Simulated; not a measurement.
Runs of the program on LaBi. It takes space group Fm-3m (No. 225, cubic). The conventional cell has a = 6.565 Å, b = 6.565 Å, c = 6.565 Å, α = 90.00°, β = 90.00°, γ = 90.00°. Around Bi (site symmetry m-3m) lie 6 La at 3.28 Å. La (site symmetry m-3m) is surrounded by 6 Bi at 3.28 Å.

```csv
task,level,potentials or basis,spin,cell,k mesh,cutoff (eV),atoms under strain,gap on the mesh (eV),pressure (GPa),V0 of scaled cells (Å³/atom),relaxed volume (Å³/atom),B0 (GPa)
relaxation of cell and atoms,rPW86-PBE+rVV10,built-in PAW,off,relaxed,7 × 7 × 7,420,-,none,0.0,-,37.51,-
relaxation of cell and atoms,exchange-only PBE,built-in PAW,off,relaxed,7 × 7 × 7,420,-,0.08,0.0,-,(a),-
elastic constants,LDA,built-in PAW,off,as given,6 × 6 × 6,420,relaxed,none,-1.5,-,-,-
equation of state,r2SCAN,built-in PAW,"SOC, no magnetisation",as given,7 × 7 × 7,500,-,-,-,36.72,-,51
equation of state,PBEsol+D4,built-in PAW,off,as given,7 × 7 × 7,420,-,-,-,34.58,-,55
equation of state,revPBE+D4,built-in PAW,off,as given,7 × 7 × 7,420,-,-,-,35.95,-,(b)
relaxation of cell and atoms,r2SCAN,built-in PAW,off,relaxed,7 × 7 × 7,500,-,-,0.0,-,36.95,-
equation of state,PBEsol,PseudoDojo PBEsol stringent,off,as given,7 × 7 × 7,1497,-,-,-,35.22,-,53
```

Alike in all rows: smearing fermi-dirac 0.05 eV.

Problem. Fill in the values left out.

Solution. (a) 43.50; (b) 50.

Caveats: spin-orbit coupling is left out, which moves the levels of the heavy elements (some runs); the PAW data sets come from PBE, with cores solved anew for the run's functional, which leaves a small shift of forces and pressure (some runs); the plane-wave basis is chosen anew once the cell has moved, so the energies of steps on either side of that aren't comparable (some runs); the magnetic or orbital state may not be the lowest (some runs); pairwise dispersion overbinds metals, which lowers pressure and volume (some runs); the volume moved by over 15 % (some runs); odd divisions of the mesh miss points on the zone boundary, where band edges often lie, so the gap on the mesh can be too wide (some runs).

A k mesh can miss the band edges, and rows without SOC leave out spin-orbit coupling on Bi, La.

A gap of «none» marks a metal or a gap under the smearing width.

Runs at the PBE level aren't shown here.

Run times: 8 timed runs behind this (inputs of 2 atoms) took 5.5 to 71 s of wall time each (median 7.1 s), on 2 threads of AMD EPYC 7B13 (Zen 3). Of these: LDA elastic-constant run, 5.5 s; PBEsol+D4 equation of state, 6.3 s; revPBE+D4 equation of state, 7 s; r2SCAN cell relaxation, 9.1 s; PBEsol equation of state, 36 s; r2SCAN equation of state with spin-orbit coupling, 71 s. The times give a sense of scale, and aren't a controlled comparison. The hosts were shared, so the times are rough. The program was a development build.
